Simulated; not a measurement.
The system is ZrSnTe.

```
Te Sn Zr
1.0
     4.09708    0.00000    0.00000
     0.00000    4.09708    0.00000
     0.00000    0.00000    8.78584
Te Sn Zr
2 2 2
Direct
  0.00000 0.50000 0.38059
  0.50000 0.00000 0.61941
  0.50000 0.50000 0.00000
  0.00000 0.00000 0.00000
  0.00000 0.50000 0.73643
  0.50000 0.00000 0.26357
```

The cell comes from a database or a generator and needn't be the stable form of this composition.

Base run:

- Program: an electronic-structure code
- Functional: PBEsol
- Potentials or basis: all-electron LAPW, scalar-relativistic
- Cutoff: 218 eV
- Density cutoff: 872 eV
- Basis error allowed: 0.002 eV/atom
- k mesh: 7 × 7 × 3
- Occupations: fermi-dirac, width 0.05 eV
- Spin: no spin polarisation

Its results: pressure -3.2 GPa; largest force 0.050 eV/Å.

Q: The run is repeated on the same cell with these changes: functional from PBEsol to LDA. What comes out?

A: Pressure -5.2 GPa; largest force 0.028 eV/Å.

LDA binds more tightly than PBEsol, so the same cell stands under less pressure.

Not every run made on this cell is shown here.

Wall time of the runs with 6 atoms in the input: PBEsol band structure, 25 s; LDA band structure, 27 s. They ran on 4 threads of Arm Neoverse V2. This isn't a like-for-like benchmark. The hosts were shared, and the program was a development build.
